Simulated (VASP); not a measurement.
Runs of VASP 6.6.1 on EuZnGe. It takes space group P6_3/mmc (No. 194, hexagonal). The conventional cell has a = 4.280 Å, b = 4.280 Å, c = 8.662 Å, α = 90.00°, β = 90.00°, γ = 120.00°. Eu (site symmetry -3m) has 6 Ge at 3.29 Å and 6 Zn at 3.29 Å as nearest neighbours. Ge (site symmetry -6m2) is surrounded by 3 Zn at 2.47 Å. Zn (site symmetry -6m2) has 3 Ge at 2.47 Å as nearest neighbours. The cell is a database's computed one.

```tsv
task	level	cell	cutoff (eV)	smearing	gap on the mesh (eV)	pressure (GPa)	moment (μB)
band structure	PBE	as given	520	fermi-dirac 0.05 eV	-	-	14.08
relaxation of cell and atoms	PBE	relaxed	600	fermi-dirac 0.05 eV	none	-0.1	14.05
single point	PBE	as given	520	gaussian 0.011 eV	none	(a)	14.08
band structure	LDA	as given	520	fermi-dirac 0.05 eV	-	-	14.03
```

Alike in all rows: potentials or basis VASP PAW PBE potentials, release 64 (Eu, Ge_d, Zn); spin collinear, ferromagnetic start; k mesh 7 × 7 × 3.

Fill in the values left out.

(a) 0.4.

Caveats: spin-orbit coupling is left out, which moves the levels of the heavy elements; without U or exact exchange the f levels are misplaced, which can close gaps and shift moments and volumes; the PAW data sets were made with another functional, which shifts forces and pressure a little (some runs).

A k mesh can miss the band edges, and the runs leave out spin-orbit coupling on Eu, Ge.

A gap of «none» marks a metal or a gap under the smearing width.

Wall-clock times with 6 atoms in the input: PBE single point, 3.7 min; LDA band structure, 20 min; PBE band structure, 27 min; PBE cell relaxation, 30 min. They ran on one MPI rank of Intel Xeon 6975P-C (Granite Rapids). Launch command: `mpirun -np 1 vasp_std > vasp.out`. The times give a sense of scale, and aren't a controlled comparison. The hosts were shared with other jobs.
